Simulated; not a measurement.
Level of theory: DFT PBE, scalar-relativistic, plane waves, PAW. Settings: cutoff 420 eV, Γ-centred meshes spaced at most about 0.3 Å⁻¹, and about 0.25 Å⁻¹ or finer for metals (2π included), Gaussian smearing. Spin is collinear.

Temperature and zero-point effects are left out.

Two relaxed structures of Mn3B4:

1. (parallel moments up to 0.4 μB)

```
CELL_PARAMETERS angstrom
-3.03187 3.03187 3.03187
3.03187 -3.03187 3.03187
3.03187 3.03187 -3.03187
ATOMIC_POSITIONS crystal
Mn 0.75000 0.87500 0.12500
Mn 0.87500 0.12500 0.75000
Mn 0.12500 0.75000 0.87500
Mn 0.25000 0.62500 0.37500
Mn 0.62500 0.37500 0.25000
Mn 0.37500 0.25000 0.62500
B 0.50000 0.00000 0.82874
B 0.00000 0.82874 0.50000
B 0.17126 0.17126 0.17126
B 0.82874 0.50000 0.00000
B 0.50000 0.00000 0.32874
B 0.67126 0.67126 0.67126
B 0.00000 0.32874 0.50000
B 0.32874 0.50000 0.00000
```

2. (parallel moments up to 1.7 μB)

```
CELL_PARAMETERS angstrom
-1.47715 1.48450 6.38137
1.47715 -1.48450 6.38137
1.47715 1.48450 -6.38137
ATOMIC_POSITIONS crystal
Mn 0.31363 0.31363 0.00000
Mn 0.68637 0.68637 0.00000
Mn 0.50000 0.00000 0.50000
B 0.06716 0.56716 0.50000
B 0.93284 0.43284 0.50000
B 0.14253 0.14253 0.00000
B 0.85747 0.85747 0.00000
```

Problem. Which form is favoured at zero pressure, and by what margin per atom?

Solution. Cell 2 is lower, by 0.45 eV/atom. Cell 1 has space group I-43d (No. 220), 8.0 Å³/atom and no gap on its mesh; cell 2 has space group Immm (No. 71), 8.0 Å³/atom and no gap. Counting B atoms around Mn (those within 1.25 times the shortest such distance or 1.15 times the sum of covalent radii; a slash parts the counts of unlike sites), cell 1 has Mn 8 and cell 2 has Mn 7/12. Cell 2 holds B–B chains (shortest 1.71 Å); in cell 1 the shortest B–B distance is 2.25 Å. Origin: cell 1, invented; cell 2, reached from a cell as deposited in COD.

Another magnetic order may lie lower. Cells relaxed within their symmetry can be saddle points.
